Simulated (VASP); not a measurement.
# CsI (Fm-3m) in VASP: further runs

Runs on CsI. Level: PBEsol. Tasks: single point.

Program: VASP 6.6.1. These are calculated values, not measurements. Logs are shortened: lines on timing, memory, paths and dates and some standing lists are left out, and cuts for length are marked.

## Step 1: The structure

Symmetry: Fm-3m, No. 225, cubic system. The conventional cell has a = 7.810 Å, b = 7.810 Å, c = 7.810 Å, α = 90.00°, β = 90.00°, γ = 90.00°. Cs (site symmetry m-3m) is surrounded by 6 I at 3.91 Å. I (site symmetry m-3m) is surrounded by 6 Cs at 3.91 Å.

The cell comes from a database or a generator and needn't be the stable form of this composition.

## Step 2: Single point, PBEsol

File INCAR:

```
PREC     = Accurate       # precision mode
ENCUT    = 460            # plane-wave cutoff, eV
EDIFF    = 1E-6           # SCF threshold, eV
ISMEAR   = 0              # smearing method
SIGMA    = 0.05           # smearing width, eV
LREAL    = F              # projectors in reciprocal space
LASPH    = T              # aspherical terms in the spheres
NELM     = 100            # most SCF steps
ALGO     = Normal         # electronic algorithm
ISIF     = 2              # what is computed and relaxed
LWAVE    = F              # write WAVECAR
LCHARG   = F              # write CHGCAR
GGA      = PS             # functional
ADDGRID  = T
```

File KPOINTS:

```
regular mesh
0
Gamma
  4 4 4
```

File POSCAR:

```
CsI
1.0
    0.0000000000      3.9050812520      3.9050812520
    3.9050812520      0.0000000000      3.9050812520
    3.9050812520      3.9050812520      0.0000000000
Cs I
1 1
Direct
    0.0068730000      0.0052240000      0.0037130000
    0.4739350000      0.5114000000      0.5078310000
```

Potentials or basis: VASP PAW PBE potentials, release 64 (Cs_sv, I).

The run is started by

```console
$ cat potpaw_PBE.64/Cs_sv/POTCAR potpaw_PBE.64/I/POTCAR > POTCAR
$ mpirun -np 1 vasp_std > vasp.out
```

OUTCAR:

```text
PREC = Accurate
   ENCUT = 460
   EDIFF = 1E-6
   ISMEAR = 0
   LREAL = F
   LASPH = T
   NELM = 100
   ISIF = 2
   GGA = PS

 Found     36 irreducible k-points:

 Following reciprocal coordinates:
            Coordinates               Weight
  0.000000  0.000000  0.000000      1.000000
  0.250000  0.000000  0.000000      2.000000
  0.000000  0.250000  0.000000      2.000000
  0.000000  0.000000  0.250000      2.000000
  0.250000  0.250000  0.250000      2.000000
  0.500000  0.000000  0.000000      1.000000
   k-points           NKPTS =     36   k-points in BZ     NKDIM =     36   number of bands    NBANDS=     12
   number of dos      NEDOS =    301   number of ions     NIONS =      2
   total plane-waves  NPLWV =  64000
   dimension x,y,z NGX =    40 NGY =   40 NGZ =   40
   dimension x,y,z NGXF=    80 NGYF=   80 NGZF=   80
   ions per type =               1   1
   NGX,Y,Z   is equivalent  to a cutoff of  12.04, 12.04, 12.04 a.u.
   NGXF,Y,Z  is equivalent  to a cutoff of  24.08, 24.08, 24.08 a.u.
 SYSTEM =  unknown system
   PREC   = accura    normal or accurate (medium, high low for compatibility)
   ISTART =      0    job   : 0-new  1-cont  2-samecut
   ICHARG =      2    charge: 1-file 2-atom 10-const
   ISPIN  =      1    spin polarized calculation?
   LNONCOLLINEAR =      F non collinear calculations
   LSORBIT =      F    spin-orbit coupling
   LASPH  =      T    aspherical Exc in radial PAW
   ENCUT  =  460.0 eV  33.81 Ry    5.81 a.u.   9.66  9.66  9.66*2*pi/ulx,y,z
   NELM   =    100;   NELMIN=  2; NELMDL= -5     # of ELM steps
   EDIFF  = 0.1E-05   stopping-criterion for ELM
   LREAL  =      F    real-space projection
   EDIFFG = 0.1E-04   stopping-criterion for IOM
   NSW    =      0    number of steps for IOM
   IBRION =     -1    ionic relax: 0-MD 1-quasi-New 2-CG
   NFREE  =      0    steps in history (QN), initial steepest desc. (CG)
   ISIF   =      2    stress and relaxation
   ISYM   =      2    0-nonsym 1-usesym 2-fastsym
   POTIM  = 0.5000    time-step for ionic-motion
   TEBEG  =    0.0;   TEEND  =   0.0 temperature during run
   PSTRESS=    0.0 pullay stress
   NELECT =      16.0000    total number of electrons
   NUPDOWN=      -1.0000    fix difference up-down
   EMIN   =  10.00;   EMAX   =-10.00  energy-range for DOS
   EFERMI =   0.00;   METHOD = LEGACY
   ISMEAR =     0;   SIGMA  =   0.05  broadening in eV -4-tet -1-fermi 0-gaus
   EFERMI_NEDOS =   21; number of points for ismear=-14 and -15
   IALGO  =     38    algorithm
   IMIX   =      4    mixing-type and parameters
     AMIX     =   0.40;   BMIX     =  1.00
     AMIX_MAG =   1.60;   BMIX_MAG =  1.00
  volume/ion in A,a.u.               =      59.55       401.87
  Fermi-wavevector in a.u.,A,eV,Ry     =   0.838445  1.584432  9.564767  0.702991
  Thomas-Fermi vector in A             =   1.952501
   LORBIT       =      0    0 simple, 1 ext, 2 COOP (PROOUT), +10 PAW based schemes
   GGA     = PS    functional components
   LHFCALC =     F    Hartree Fock is set to
   AEXX    =    0.0000 exact exchange contribution
   IVDW    =     0    specifies the selected vdW correction
   LEPSILON=     F    determine dielectric tensor
   LRPA    =     F    only Hartree local field effects (RPA)
 non-spin polarized calculation
 Gauss-broadening in eV      SIGMA  =   0.05
  energy-cutoff  :      460.00
  volume of cell :      119.10
 maximum number of plane-waves:      2698
 NGX is ok and might be reduce to    40
   NGX = 19   NGY = 19   NGZ = 19

 number of electron      16.0000000 magnetization

 Free energy of the ion-electron system (eV)
  ---------------------------------------------------
  ext. energy  EPLUGINS =         0.00000000
  ---------------------------------------------------
  free energy    TOTEN  =        -5.74648880 eV

  energy without entropy =       -5.74648880  energy(sigma->0) =       -5.74648880

 E-fermi :  -0.6387     XC(G=0):  -6.8714

 val. band max:       -0.8573606410   @ k =   0.0000   0.0000   0.0000
 cond. band min:       2.9264599927   @ k =   0.0000   0.0000   0.0000
 fundamental gap:      3.7838206336
 Fermi energy:        -0.6386521437

 k-point     1 :       0.0000    0.0000    0.0000
  band No.  band energies     occupation
      1     -20.7921      2.00000
      2     -11.0723      2.00000
      3      -7.5746      2.00000
      4      -7.5724      2.00000
      5      -7.5708      2.00000
      6      -0.8585      2.00000
      7      -0.8576      2.00000
      8      -0.8574      2.00000
      9       2.9265      0.00000
     10       4.7622      0.00000
     11       4.7754      0.00000
     12       4.7934      0.00000

 k-point     2 :       0.2500    0.0000    0.0000
  band No.  band energies     occupation
      1     -20.7884      2.00000
      2     -11.0909      2.00000
      3      -7.5765      2.00000
      4      -7.5749      2.00000
      5      -7.5516      2.00000
      6      -1.2999      2.00000
      7      -1.0318      2.00000
      8      -1.0314      2.00000
      9       3.9708      0.00000
     10       4.8201      0.00000
     11       5.3269      0.00000
     12       5.3325      0.00000

 k-point     3 :       0.0000    0.2500    0.0000
  band No.  band energies     occupation
      1     -20.7883      2.00000
      2     -11.0921      2.00000
      3      -7.5788      2.00000
      4      -7.5750      2.00000
      5      -7.5482      2.00000
      6      -1.3008      2.00000
      7      -1.0291      2.00000
      8      -1.0236      2.00000
      9       3.9749      0.00000
     10       4.7747      0.00000
     11       5.3104      0.00000
     12       5.3253      0.00000

 k-point     4 :       0.0000    0.0000    0.2500
  band No.  band energies     occupation
      1     -20.7883      2.00000
      2     -11.0921      2.00000
      3      -7.5789      2.00000
      4      -7.5750      2.00000
      5      -7.5482      2.00000
      6      -1.3008      2.00000
      7      -1.0290      2.00000
      8      -1.0234      2.00000
      9       3.9750      0.00000
     10       4.7738      0.00000
     11       5.3100      0.00000
     12       5.3252      0.00000

 k-point     5 :       0.2500    0.2500    0.2500
  band No.  band energies     occupation
      1     -20.7883      2.00000
      2     -11.0916      2.00000
      3      -7.5767      2.00000
      4      -7.5762      2.00000
      5      -7.5496      2.00000
      6      -1.3005      2.00000
      7      -1.0301      2.00000
      8      -1.0273      2.00000
      9       3.9729      0.00000
     10       4.7953      0.00000
     11       5.3157      0.00000
     12       5.3304      0.00000

 k-point     6 :       0.5000    0.0000    0.0000
  band No.  band energies     occupation
      1     -20.7846      2.00000
      2     -11.1093      2.00000
      3      -7.5783      2.00000
      4      -7.5765      2.00000
      5      -7.5336      2.00000
      6      -1.6402      2.00000
      7      -1.1890      2.00000
      8      -1.1884      2.00000
      9       4.8966      0.00000
     10       5.4473      0.00000
     11       6.4455      0.00000
     12       6.4664      0.00000

 [... further k-points ...]

------------------------ aborting loop because EDIFF is reached ----------------------------------------

  FORCE on cell =-STRESS in cart. coord.  units (eV):
  Direction    XX          YY          ZZ          XY          YZ          ZX
  --------------------------------------------------------------------------------------
  -------------------------------------------------------------------------------------
  Total       -0.3922253     -0.3250254     -0.3357265      0.0048382     -0.0128881      0.0044839
  in kB       -5.2762568     -4.3722763     -4.5162288      0.0650834     -0.1733724      0.0603178
  external PRESSURE =      -4.7215873 kB  Pullay stress =       0.0000000 kB

 VOLUME and BASIS-vectors are now :
 -----------------------------------------------------------------------------
  energy-cutoff  :      460.00
  volume of cell :      119.10
      direct lattice vectors                 reciprocal lattice vectors
     0.000000000  3.905081252  3.905081252    -0.128038309  0.128038309  0.128038309
     3.905081252  0.000000000  3.905081252     0.128038309 -0.128038309  0.128038309
     3.905081252  3.905081252  0.000000000     0.128038309  0.128038309 -0.128038309

 POSITION                                       TOTAL-FORCE (eV/Angst)
 -----------------------------------------------------------------------------------
      0.03490      0.04134      0.04724         0.024979     -0.073410     -0.067655
      3.98018      3.83388      3.84781        -0.024979      0.073410      0.067655
 -----------------------------------------------------------------------------------
    total drift:                               -0.000018      0.000020      0.000015

  FREE ENERGIE OF THE ION-ELECTRON SYSTEM (eV)
  ---------------------------------------------------
  free  energy   TOTEN  =        -5.7464888020 eV

  energy  without entropy=       -5.7464888020  energy(sigma->0) =       -5.74648880
```

It took 22 s on 1 thread of Intel Xeon 6975P-C (Granite Rapids), shared host; peak memory 0.38 GiB.

These settings aren't checked as converged: the numbers below hold their error.

What came out:

```yaml
Free_energy: -5.7465 eV
Pressure: -0.5 GPa
Largest_force: 0.103 eV/Å
Band_gap_on_the_k_mesh: 3.78 eV, direct
```

Caveat: the PAW data sets were made with another functional, which shifts forces and pressure a little; spin-orbit coupling is left out, which moves the levels of the heavy elements.

## Step 3: Single point, PBEsol

Edit INCAR of step 2 so:

```diff
@@ -6,3 +6,3 @@
 LREAL    = F              # projectors in reciprocal space
-LASPH    = T              # aspherical terms in the spheres
+LASPH    = F              # aspherical terms in the spheres
 NELM     = 100            # most SCF steps
@@ -13,2 +13,2 @@
 GGA      = PS             # functional
-ADDGRID  = T
+ADDGRID  = F
```

KPOINTS is that of step 2.

File POSCAR:

```
CsI
1.0
    0.0000000000      3.9050812520      3.9050812520
    3.9050812520      0.0000000000      3.9050812520
    3.9050812520      3.9050812520      0.0000000000
Cs I
1 1
Direct
    0.0000000000      0.0000000000      0.0000000000
    0.5000000000      0.5000000000      0.5000000000
```

Potentials or basis: VASP PAW PBE potentials, release 64 (Cs_sv, I).

The run is started by

```console
$ cat potpaw_PBE.64/Cs_sv/POTCAR potpaw_PBE.64/I/POTCAR > POTCAR
$ mpirun -np 1 vasp_std > vasp.out
```

Wall time 5.3 s (1 thread of Intel Xeon 6975P-C (Granite Rapids), shared host); peak memory 0.23 GiB.

The run converged, but some of its settings lie outside the range that counts as converged, so its numbers aren't taken as properties of the crystal.

Results:

```
Free energy            : -5.7546 eV
Pressure               : -0.5 GPa
Band gap on the k mesh : 3.78 eV, direct
```

Caveat: the PAW data sets were made with another functional, which shifts forces and pressure a little; spin-orbit coupling is left out, which moves the levels of the heavy elements.
